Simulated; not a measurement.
Runs of the program on NiI2. The structure is trigonal, space group R-3m (No. 166). The conventional cell has a = 3.892 Å, b = 3.892 Å, c = 19.634 Å, α = 90.00°, β = 90.00°, γ = 120.00°. Around I (site symmetry 3m) lie 3 Ni at 2.78 Å. Around Ni (site symmetry -3m) lie 6 I at 2.78 Å.

| spin | fixed moment (μB) | pressure (GPa) | moment (μB) | largest force (eV/Å) |
| --- | --- | --- | --- | --- |
| collinear, ferromagnetic start | 0.8 | (a) | 0.80 | 1.03 |
| collinear, ferromagnetic start | 2.0 | (b) | 2.00 | 1.03 |
| collinear, ferromagnetic start | 1.0 | -4.9 | 1.00 | 1.02 |
| collinear, ferromagnetic start | 0.5 | -5.4 | 0.50 | 1.05 |
| collinear, ferromagnetic start | 1.2 | -4.7 | 1.20 | 1.01 |
| collinear, ferromagnetic start | 0.2 | -5.5 | 0.20 | 1.07 |
| collinear, program default start | 0.0 | -5.6 | 0.00 | 1.07 |
| collinear, ferromagnetic start | 1.5 | -4.2 | 1.50 | 1.01 |

Alike in all rows: task single point; level PBEsol; potentials or basis built-in PAW; cell as given; k mesh 7 × 7 × 7; cutoff (eV) 420; smearing fermi-dirac 0.05 eV.

**Question.** Fill in the values left out.

**Answer.** (a) -5.2; (b) -3.3.

Caveats: the total moment is fixed, so each spin has its own Fermi level; the PAW data sets come from PBE, with cores solved anew for the run's functional, which leaves a small shift of forces and pressure; forces of over 1 eV/Å show positions far from the minimum, so gaps and moduli don't describe the material at rest; the thresholds are loose for stress.

Timing: 8 timed runs behind this (PBEsol single point; inputs of 3 atoms) took 3.3 to 7.3 s of wall time each (median 5.5 s), on 2 threads of Intel Xeon 6975P-C (Granite Rapids). Launch command: `dft run input.yaml --threads 2 --pin off --max-ram 5632MiB --backend cpu --events-out ev --progress --plain --runs-dir out`. The hosts were shared with other jobs. The program was a development build.
